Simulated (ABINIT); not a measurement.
A run of ABINIT 10.8.3 (patched build):

The input run.abi:

```
# Pseudopotentials
pp_dirpath "./"
pseudos "Mo.upf, Ge.upf"

# Structure
acell 8.9170331393 8.9170331393 8.9170331393
rprim
    -0.3518129415     0.3518129415     0.8674418184
     0.3518129415    -0.3518129415     0.8674418184
     0.3518129415     0.3518129415    -0.8674418184
ntypat 2
znucl 42 32
natom 3
typat 1 2 2
xred
     0.0000000000     0.0000000000     0.0000000000
     0.3383257100     0.3383257100     0.0000000000
     0.6616742900     0.6616742900     0.0000000000

# Plane-wave basis
ecut 36.0

# k points
kptopt 1
ngkpt 8 8 8
nshiftk 1
shiftk 0.0 0.0 0.0

# Exchange and correlation
ixc -116133

# Bands and occupations
nband 26
occopt 3
tsmear 0.00183747

# SCF cycle
nstep 100
tolvrs 1.0e-10

# Output
iomode 3
prtwf 0
prteig 0
prtebands 0
enunit 1
prtden 1
prtvha 1
prtvclmb 1
prtpot 1
prtelf 1
```

Potentials or basis: PseudoDojo NC SR PBEsol v0.4.1 standard.

Launch:

```bash
$ mpirun --bind-to none -np 4 abinit run.abi > log 2>&1
```

Hardware: 4 MPI ranks on Arm Neoverse V2, with other jobs on the host.

How long does it take, and how much memory?

It took 58 s on 4 MPI ranks on Arm Neoverse V2, with other jobs on the host, peak memory 0.44 GiB a rank. Counts: scf iterations 10, mpi ranks 4, k points 59, bands 26, plane waves 3170.
